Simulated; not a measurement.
# NaTiO2: the effect of functional

The system is NaTiO2.

```xyz
4
Lattice="1.5361 0.8869 5.5049 -1.5361 0.8869 5.5049 0.0000 -1.7738 5.5049" Properties=species:S:1:pos:R:3 pbc="T T T"
Ti    0.0000    0.0000    8.2574
Na    0.0000    0.0000    0.0000
O     0.0000    0.0000    3.9007
O     0.0000    0.0000   12.6141
```

The cell comes from a database or a generator and needn't be the stable form of this composition.

The cell isn't the ideal one: volume scaled by 1.06.

Alike in all runs:

| Property | Result |
| --- | --- |
| Program | unnamed code |
| Task | single point |
| Potentials or basis | all-electron LAPW, scalar-relativistic |
| Basis error allowed | 0.002 eV/atom |
| k mesh | 10 × 10 × 10 |
| Occupations | fermi-dirac, width 0.05 eV |
| Spin | no spin polarisation |

```tsv
functional	cutoff	pressure (GPa)	largest force (eV/Å)
LDA	325 eV (chosen from the basis error)	-16.9	0.68
PBEsol	326 eV (chosen from the basis error)	?	?
r2SCAN	326 eV (chosen from the basis error)	-10.8	0.46
```

**Question.** What does the run with functional PBEsol give?

**Answer.** Pressure -11.7 GPa; largest force 0.52 eV/Å.

Caveats: an odd number of electrons without spin polarisation forces a metal; a magnetic or distorted state may lie lower.

Wall time of the runs with 4 atoms in the input: LDA single point, 32 s; PBEsol single point, 32 s; r2SCAN single point, 36 s. They ran on 2 threads of Arm Neoverse V1. The times give a sense of scale, and aren't a controlled comparison. The hosts were shared, so the times are rough. The program was a development build.
